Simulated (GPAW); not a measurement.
Runs of GPAW 26.7.0 on BN. The structure is cubic, space group F-43m (No. 216). The conventional cell has a = 3.626 Å, b = 3.626 Å, c = 3.626 Å, α = 90.00°, β = 90.00°, γ = 90.00°. Around N (site symmetry -43m) lie 4 B at 1.57 Å. B (site symmetry -43m) has 4 N at 1.57 Å as nearest neighbours. The cell is a database's computed one.

| task | level | potentials or basis | cell | k mesh | cutoff (eV) | smearing | optimizer | fmax | max steps | convergence | band path | mesh quality | gap on the mesh (eV) | pressure (GPa) | V0 of scaled cells (Å³/atom) | B0 (GPa) |
| --- | --- | --- | --- | --- | --- | --- | --- | --- | --- | --- | --- | --- | --- | --- | --- | --- |
| equation of state | PBE | GPAW PAW data sets (gpaw-data 1.2.1), pw | as given | 13 × 13 × 13 | 800 | fermi-dirac 0.05 eV | - | - | - | - | - | not flagged | - | - | (b) | (a) |
| relaxation of cell and atoms | PBE+D3(BJ) | GPAW PAW data sets (gpaw-data 1.2.1), pw | relaxed | 13 × 13 × 13 | 800 | fermi-dirac 0.05 eV | BFGS | 0.01 eV/Å | 40 | density=1e-05 forces=0.0001 | - | not flagged | 4.56 | 0.1 | - | - |
| equation of state | RPBE+D3(BJ) | the program's PAW data sets (release 1.2.1) made for this functional, pw | as given | 10 × 10 × 10 | 800 | fermi-dirac 0.05 eV | - | - | - | - | - | not flagged | - | - | 5.73 | 397 |
| band structure | LDA | the program's PAW data sets (release 1.2.1) made for this functional, pw | as given | 13 × 13 × 13 | 800 | fermi-dirac 0.05 eV | - | - | - | - | GXWKGLUWLK,UX | not flagged | 4.42 | -15.5 | - | - |
| equation of state | PBE | SG15 ONCV 1.2, pw | as given | 10 × 10 × 10 | 1100 | fermi-dirac 0.05 eV | - | - | - | - | - | not flagged | - | - | 5.94 | 370 |
| electron localisation function | RPBE | the program's PAW data sets (release 1.2.1) made for this functional, pw | as given | 8 × 8 × 8 | 680 | fermi-dirac 0.01 eV | - | - | - | - | - | coarse | 4.50 | (c) | - | - |
| band structure | GLLB-SC | the program's PAW data sets (release 1.2.1) made for this functional, pw | as given | 10 × 10 × 10 | 800 | fermi-dirac 0.05 eV | - | - | - | - | GXWKGLUWLK,UX | not flagged | 6.65 | - | - | - |
| dielectric tensor | RPBE | the program's PAW data sets (release 1.2.1) made for this functional, pw | as given | 10 × 10 × 10 | 600 | fermi-dirac 0.001 eV | - | - | - | - | - | not flagged | 4.48 | - | - | - |
| equation of state | PBE+D3 | GPAW PAW data sets (gpaw-data 1.2.1), pw | as given | 10 × 10 × 10 | 800 | fermi-dirac 0.05 eV | - | - | - | - | - | not flagged | - | - | 5.91 | 379 |
| band structure | revPBE | the program's PAW data sets (release 1.2.1) made for this functional, pw | as given | 13 × 13 × 13 | 800 | fermi-dirac 0.05 eV | - | - | - | - | GXWKGLUWLK,UX | not flagged | 4.56 | 2.9 | - | - |
| electron localisation function | PBEsol | PAW data sets generated in the run's folder for this functional, pw | as given | 7 × 7 × 7 | 680 | fermi-dirac 0.01 eV | - | - | - | - | - | coarse | 4.54 | -11.5 | - | - |
| band structure | RPBE | the program's PAW data sets (release 1.2.1) made for this functional, pw | as given | 13 × 13 × 13 | 800 | fermi-dirac 0.05 eV | - | - | - | - | GXWKGLUWLK,UX | not flagged | 4.57 | 4.3 | - | - |

Alike in all rows: no spin polarisation.

Q: Fill in the values left out.

A: (a) 371; (b) 5.96; (c) 0.6.

Caveats: some runs use coarse meshes; an odd mesh through Γ misses points on the zone boundary, where band edges often lie (some runs); the cutoff is short for stress and forces, so pressures can be off by a GPa or more (some runs); the real-space grid changes only in steps as the cell moves (some runs); so large a pressure means that the cell lies far from this level's equilibrium, or that cutoff or potentials fall short (some runs); the GLLB-SC gap is the Kohn-Sham gap of the path plus the derivative discontinuity (some runs); a model potential gives levels but no total energy (some runs); the long-wavelength limit can be off by a per cent or two (some runs).

Not every run made on this cell is shown here.

Time and hardware: 12 timed runs behind this (inputs of 2 atoms) took 3.9 s to 6.1 min of wall time each (median 29 s), on one thread of various Arm Neoverse and Intel Xeon processors. Among them: GLLB-SC band structure, 23 s; RPBE band structure, 23 s; LDA band structure, 27 s; PBE+D3(BJ) cell relaxation, 31 s; RPBE+D3(BJ) equation of state, 64 s; PBE equation of state (2 runs), 63 s to 1.8 min each. The times give a sense of scale, and aren't a controlled comparison. The hosts were shared with other jobs, which can slow a run.
